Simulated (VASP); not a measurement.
# Effective masses: which cutoff ENCUT (eV) is enough?

VASP 6.6.1, effective masses. Wanted: masses at the band edges within 5 %; gap between the edges within 0.01 eV.

How a row was found: one setting at a time is tightened, the rest of the input stays as it is, and the loosest value from which all tighter runs agree with the tightest within half of the tolerance is taken.

| Material | Functional | Masses at the band edges: cutoff ENCUT (eV) | Gap between the edges: cutoff ENCUT (eV) |
|---|---|---|---|
| ZnSe (F-43m) | PBEsol | ≤ 250 | 350 |
| Na₂S (Fm-3m) | PBE | ≤ 250 | 300 |
| InP (F-43m) | PBE | ≤ 250 | 300 |
| C (Fd-3m) | TB-mBJ | ≤ 300 | 500 |
| C (Fd-3m) | PBE | 400 | 500 |
| SiC (F-43m) | PBE | 400 | 500 |
| Si (Fd-3m) | r2SCAN | 400 | ≤ 300 |
| Si (Fd-3m) | PBEsol | 400 | ≤ 300 |

A ≤ means that even the loosest run tried was enough; a > means that the value before the tightest run was still off, so the need isn't settled.

In 6 of the 8 series the gap between the edges asks for a tighter value than the masses at the band edges, in 2 it is the other way round.

Cost: 8 timed runs behind this (inputs of 2 to 3 atoms) took 4.1 min to 1.7 h of wall time each (median 14 min), on 2 to 4 MPI ranks of Intel Xeon 6975P-C (Granite Rapids) or Intel Xeon Platinum 8259CL (Skylake/Cascade Lake). The hosts were shared with other jobs.
